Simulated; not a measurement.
Bulk crystal (TiRu) after relaxation:

```cif
data_structure
_symmetry_space_group_name_H-M 'P 1'
_symmetry_Int_Tables_number 1
_cell_length_a 3.0813
_cell_length_b 3.0813
_cell_length_c 3.0813
_cell_angle_alpha 90.000
_cell_angle_beta 90.000
_cell_angle_gamma 90.000
_cell_volume 29.26
loop_
_atom_site_label
_atom_site_type_symbol
_atom_site_fract_x
_atom_site_fract_y
_atom_site_fract_z
_atom_site_occupancy
Ti1 Ti 0.50000 0.50000 0.50000 1
Ru1 Ru 0.00000 0.00000 0.00000 1
```

Miller indices refer to the conventional cell of Pm-3m (No. 221), a = 3.081 Å, b = 3.081 Å, c = 3.081 Å, α = 90.00°, β = 90.00°, γ = 90.00°.

Computed with DFT PBE, scalar-relativistic, plane waves, PAW. Cutoff 420 eV, Gaussian smearing of 0.10 eV, no spin polarisation. A dipole correction acts along the normal.

A relaxed slab with low-index faces, about a nanometre thick, has these properties:

```yaml
Surface_energy_mean_of_both_faces: 2.91 J/m²
Work_function: 4.04 eV (top), 3.86 eV (bottom)
Dipole_of_the_slab_along_+c_per_cell: -0.01 e·Å
```

Q: Which low-index plane was cut, and which atoms end it?

A: The (100) plane, with Ru in the top plane and Ti in the bottom one as cut, before relaxation. The planes from bottom to top: Ti, Ru, Ti, Ru, Ti, Ru, Ti, Ru.

Time and hardware: 4 of the runs behind this (inputs of 2 to 8 atoms) needed 1.9 s to 7.2 min of wall time each, on one thread of Intel Xeon Platinum 8259CL (Skylake/Cascade Lake), where recorded. Some hosts were shared with other jobs. The program was a development build.
